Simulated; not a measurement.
Input file of a DFT run on ThPd2B2C with the program:

```yaml
crystal:
  lattice:
    - [-1.923794403, 1.923794403, 5.3913454027]
    - [1.923794403, -1.923794403, 5.3913454027]
    - [1.923794403, 1.923794403, -5.3913454027]
  atoms:
    - { symbol: B, position: [0.1375372472, 0.1375372472, 0.0] }
    - { symbol: B, position: [0.8624627528, 0.8624627528, 0.0] }
    - { symbol: C, position: [0.0, 0.0, 0.0] }
    - { symbol: Pd, position: [0.75, 0.25, 0.5] }
    - { symbol: Pd, position: [0.25, 0.75, 0.5] }
    - { symbol: Th, position: [0.5, 0.5, 0.0] }
basis:
  ecutwfc: 420
  ecutrho_ratio: 4
kpoints:
  mp_grid: { grid: [8, 8, 8] }
hamiltonian:
  xc: pbe
scf:
  occupations: { method: gaussian, width: 0.05 }
output:
  forces: true
  stress: true
  eigenvalues: true
relax:
  f_tol: 0.01
  max_steps: 40
  cell: { stress_tol: 0.1, fix: [volume] }
```

Launched as:
```sh
dft run input.yaml --threads 8 --pin off --max-ram 12288MiB --backend cpu --events-out ev --progress --plain --runs-dir out
```

The chain of runs began from a structure of the Materials Project database, expanded in volume; all values here are this work's own. Such entries can be computed or ordered models and not known phases.

Task: Before reading the output: what should come out?

Result: Energy lowered by 0.1 meV/atom, pressure 0.0 GPa, gap on the mesh zero (metallic) (PBE, scalar-relativistic).

The output:

```
Pseudopotentials: kind: paw
Pseudopotential: B, paw, valence charge 3, recommended cutoff 420 eV (normal), B.paw
Pseudopotential: C, paw, valence charge 4, recommended cutoff 420 eV (normal), C.paw
Pseudopotential: Pd, paw, valence charge 18, recommended cutoff 420 eV (normal), Pd.paw
Pseudopotential: Th, paw, valence charge 12, recommended cutoff 420 eV (normal), Th.paw
Crystal: 6 atoms, lattice volume = 79.813 Å³
Basis set: ecut = 420 eV, 1567 PW (Γ), FFT grids on a1+a3, a2+a3, a3, exchange–correlation on 54×54×90 points (8 copies of the dense FFT grid, shifted against one another)
Bands: 35, of which v1, the nominal top of the filled ones, is band 29 counted from 1 (28 counted from 0)
Symmetry: 16 space group operations
Space group: I4/mmm (ITA 139), of the structure as read, at distance tolerance 4.3e-5 Å
k-points: 59 of 512
Initial density: superposition of atomic densities (neutral atoms: chi_scale 0, normalization atom), corrected by the library's trained network
Initial wavefunctions: pseudopotential atomic-orbital guess
Functional: x = pbe(κ = 0.804, μ = 0.21951), c = pbe(β = 0.06672)
```

```
SCF iter   1: F=—  HF=-27745.174383 eV  |F-HF|=—  |Δ(HF+E_count)|=         —  Δρ=4.12e-3  dr2=1.20e-2
SCF iter   2: F=—  HF=-27745.174810 eV  |F-HF|=—  |Δ(HF+E_count)|=   4.28e-4  Δρ=2.24e-3  dr2=2.66e-3
SCF iter   3: F=—  HF=-27745.175036 eV  |F-HF|=—  |Δ(HF+E_count)|=   2.25e-4  Δρ=1.16e-3  dr2=7.88e-4
SCF iter   4: F=—  HF=-27745.175094 eV  |F-HF|=—  |Δ(HF+E_count)|=   5.88e-5  Δρ=1.65e-4  dr2=2.12e-5
SCF iter   5: F=—  HF=-27745.175096 eV  |F-HF|=—  |Δ(HF+E_count)|=   1.47e-6  Δρ=4.32e-5  dr2=1.67e-6
SCF iter   6: F=—  HF=-27745.175096 eV  |F-HF|=—  |Δ(HF+E_count)|=   2.95e-8  Δρ=1.25e-5  dr2=2.55e-7
SCF iter   7: F=-27745.175096 eV  HF=-27745.175096 eV  |F-HF|=3.88e-8  |Δ(HF+E_count)|=   6.28e-9  Δρ=5.48e-6  dr2=4.98e-8
SCF 1 converged in 7 iterations: F = -27745.175096 eV  dr2 = 4.98e-8
relax step   1: F+E_penalty+E_count = -27745.17509581 eV  Δ(F+E_penalty+E_count) = +0.000e0 eV  max|allowed force component| = 1.528e-1 eV/Å  Δτ_max = 0.0000 Å  P = +0.174 GPa  Ω = 79.813 Å³  fix = [volume]  reactions: volume +0.174 GPa  (7 SCF iters, dr2 threshold 1.00e-7 eV, accepted)
SCF iter   1: F=—  HF=-27745.175760 eV  |F-HF|=—  |Δ(HF+E_count)|=         —  Δρ=5.24e-4  dr2=2.32e-4
...
SCF 2 converged in 5 iterations: F = -27745.175700 eV  dr2 = 2.43e-8
SCF 3 converged in 5 iterations: F = -27745.175917 eV  dr2 = 3.74e-8
...
SCF iter   3: F=—  HF=-27745.175917 eV  |F-HF|=—  |Δ(HF+E_count)|=   1.11e-9  Δρ=3.49e-6  dr2=1.14e-8
SCF iter   4: F=—  HF=-27745.175917 eV  |F-HF|=—  |Δ(HF+E_count)|=   1.72e-9  Δρ=6.31e-7  dr2=4.15e-10
SCF iter   5: F=-27745.175917 eV  HF=-27745.175917 eV  |F-HF|=1.96e-10  |Δ(HF+E_count)|=  7.28e-12  Δρ=4.18e-7  dr2=2.13e-10
SCF 4 converged in 5 iterations: F = -27745.175917 eV  dr2 = 2.13e-10
```

```
SCF converged after 5 iterations
Free energy (F): -27745.175917 eV
E sigma→0 (E₀):  -27745.172782 eV
Entropy (-TS):   -0.006270 eV (-1.045 meV/atom)
Fermi energy:    16.848578 eV
--- Per-component energies (eV) ---
  E_band       = -317.985783
  E_kinetic    = 1437.359254
  E_local      = -5642.127920  (includes V_loc(G=0)·N_el)
  E_nonlocal   = 638.983903
  E_hartree    = 2350.945578
  E_xc         = -840.662038
  E_vxc        = -739.606379  (∫ρ·V_xc dr)
  E_paw        = -19803.311417  (= ΣΔE_a)
  E_vpaw       = -714.487575  (= ΣTr[D̂ρ^β])
  E_aug_tail   = 0.000472  (compensation charges beyond the density's cutoff)
  E_ewald      = -5886.357479
  E_smearing   = -0.006270  (= −TS)
--- Forces (eV/Å), atoms counted from 1 ---
  atom   1  B      0.00000000     0.00000000     0.00088582
  atom   2  B      0.00000000     0.00000000    -0.00088582
  atom   3  C      0.00000000     0.00000000     0.00000000
  atom   4  Pd     0.00000000     0.00000000     0.00000000
  atom   5  Pd     0.00000000     0.00000000     0.00000000
  atom   6  Th     0.00000000     0.00000000     0.00000000
--- Stress (GPa, compression-positive) ---
        0.035819       0.000000       0.000000
        0.000000       0.035819       0.000000
        0.000000       0.000000       0.007127
  P = ⅓ Tr σ = 0.0263 GPa (0.263 kbar)
--- Relaxed structure (3 steps of the walk, 3 accepted, 1 SCFs on fresh bases) ---
  F+E_penalty+E_count = -27745.17591664 eV   max|allowed force component| = 8.858e-4 eV/Å   (the final SCF, on the basis selected at the relaxed cell)
  cell:  # Å, volume = 79.8132 Å³
    - [-1.92370, 1.92370, 5.39186]
    - [1.92370, -1.92370, 5.39186]
    - [1.92370, 1.92370, -5.39186]
  atoms:
    - { symbol: B, position: [0.13802, 0.13802, 0.00000] }
    - { symbol: B, position: [0.86198, 0.86198, 0.00000] }
    - { symbol: C, position: [0.00000, 0.00000, 0.00000] }
    - { symbol: Pd, position: [0.75, 0.25, 0.5] }
    - { symbol: Pd, position: [0.25, 0.75, 0.5] }
    - { symbol: Th, position: [0.50000, 0.50000, 0.00000] }
```

Run time: 5.7 s on 8 threads of Intel(R) Xeon(R) Platinum 8488C (Sapphire Rapids), on a shared host, peak memory 0.63 GiB.

Total energies depend on the potentials used, so only differences within one code and one set of settings carry meaning.

Spin–orbit coupling, which matters for such heavy elements, is left out.
